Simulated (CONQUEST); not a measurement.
Crystal: CsSnBr3.

```
CELL_PARAMETERS angstrom
5.83901 0.00000 0.00000
0.00000 5.83901 0.00000
0.00000 0.00000 5.83901
ATOMIC_POSITIONS crystal
Cs 0.00000 0.00000 0.00000
Sn 0.50000 0.50000 0.50000
Br 0.50000 0.50000 0.00000
Br 0.00000 0.50000 0.50000
Br 0.50000 0.00000 0.50000
```

The cell is a database's computed one.

```yaml
Program: CONQUEST 1.3
Task: single point
Functional: PBE
Potentials_or_basis: PseudoDojo NC PBE, SZP, grid cutoff 120 Ha
k_mesh: 5 × 5 × 5
Occupations: fermi-dirac, width 0.05 eV
Spin: no spin polarisation
```

On this cell: pressure 1.1 GPa; largest force zero by symmetry; band gap on the k mesh 1.96 eV, direct.

The same run follows on a disturbed copy (atoms moved at random, drawn with an rms of 0.05 Å):

```
Cs Sn Br
1.0
     5.83901    0.00000    0.00000
     0.00000    5.83901    0.00000
     0.00000    0.00000    5.83901
Cs Sn Br
1 1 3
Direct
  0.99677 0.99812 0.00564
  0.49643 0.49054 0.51208
  0.50518 0.50677 0.99853
  0.99967 0.50229 0.50192
  0.50775 0.00404 0.51057
```

What does the disturbed cell give?

The energy moves by +2.7 meV/atom; pressure 1.2 GPa; largest force 0.220 eV/Å; band gap on the k mesh 1.93 eV, direct.

Forces in eV/Å, atoms in the order of the input:
```
Cs  -0.002 -0.004 -0.001
Sn   0.046  0.156 -0.148
Br  -0.009 -0.003  0.182
Br  -0.021  0.003 -0.004
Br  -0.010 -0.151 -0.012
```

Stress tensor (GPa, compression positive):
```
 1.10  0.01 -0.01
 0.01  1.19 -0.01
-0.01 -0.01  1.19
```

The forces don't sum to zero, so they hold noise of the program's grid.

Caveats: the atomic basis is small; spin-orbit coupling is left out, which moves the levels of the heavy elements; an odd mesh through Γ misses points on the zone boundary, where band edges often lie; the basis of atomic orbitals isn't converged, which shifts pressures, moduli and gaps.

Timing: of two timed runs behind this (PBE single point), the shorter needed 49 s of wall time and the longer 54 s, on one thread of Intel Xeon Platinum 8488C (Sapphire Rapids). Launch command: `OMP_NUM_THREADS=1 Conquest`. The hosts were shared with other jobs.
